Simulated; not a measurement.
# SnS: equation of state with PBE

Crystal: SnS.

```xyz
2
Lattice="0.0000 3.2651 3.2651 3.2651 0.0000 3.2651 3.2651 3.2651 0.0000" Properties=species:S:1:pos:R:3 pbc="T T T"
Sn    0.0000    0.0000    0.0000
S     1.6326    1.6326    1.6326
```

Measurements of this composition are mostly on another form, of space group No. 62.

| Item | Value |
| --- | --- |
| Program | unnamed code |
| Task | equation of state |
| Functional | PBE |
| Potentials or basis | built-in PAW |
| Cutoff | 420 eV |
| Density cutoff | 1680 eV |
| k mesh | 7 × 7 × 7 |
| Occupations | fermi-dirac, width 0.05 eV |
| Spin | no spin polarisation |

The equilibrium volume is 34.75 Å³/atom and the bulk modulus is 35 GPa. The pressure derivative of the bulk modulus is 3.6.

Energy against volume, from the lowest point:
| volume (Å³/atom) | energy (meV/atom) |
| --- | --- |
| 32.722 | 14.12 |
| 33.418 | 5.89 |
| 34.114 | 1.28 |
| 34.810 | 0.00 |
| 35.506 | 1.75 |
| 36.203 | 6.26 |
| 36.899 | 13.28 |

All runs of the series together: 11 s on 2 threads of Arm Neoverse V1 (shared host).
